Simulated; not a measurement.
Runs of the program on CSO. It takes space group Cm (No. 8, monoclinic). The conventional cell has a = 5.201 Å, b = 7.256 Å, c = 4.245 Å, α = 90.00°, β = 102.67°, γ = 90.00°. S (site symmetry m) is surrounded by 1 C at 1.56 Å. O (site symmetry m) has 1 C at 1.18 Å as nearest neighbours. C (site symmetry m) has 1 O at 1.18 Å as nearest neighbours. The cell comes from a database or a generator and needn't be the stable form of this composition.

| cell | target pressure (GPa) | gap on the mesh (eV) | pressure (GPa) |
| --- | --- | --- | --- |
| relaxed to 30 GPa | 30 | (a) | 30.0 |
| relaxed to 10 GPa | 10 | 3.48 | 10.0 |
| relaxed | 0 | (b) | 0.0 |
| relaxed to 20 GPa | 20 | 2.92 | 20.0 |
| relaxed to 2 GPa | 2 | 4.30 | 2.0 |

Alike in all rows: task relaxation of cell and atoms; level PBEsol; potentials or basis built-in PAW; no spin polarisation; k mesh 7 × 7 × 7; cutoff (eV) 420; smearing fermi-dirac 0.05 eV.

Fill in the values left out.

(a) 2.44; (b) 4.87.

Caveats: odd divisions of the mesh miss points on the zone boundary, where band edges often lie, so the gap on the mesh can be too wide; the plane-wave basis is chosen anew once the cell has moved, so the energies of steps on either side of that aren't comparable; the PAW data sets come from PBE, with cores solved anew for the run's functional, which leaves a small shift of forces and pressure.

A k mesh can miss the band edges.

Cost: 5 timed runs behind this (PBEsol cell relaxation; inputs of 3 atoms) needed 59 to 88 s of wall time each (median 69 s), on 2 threads of Arm Neoverse V2. Launch command: `dft run input.yaml --threads 2 --pin off --max-ram 5632MiB --backend cpu --events-out ev --progress --plain --runs-dir out`. The hosts were shared with other jobs. The program was a development build.
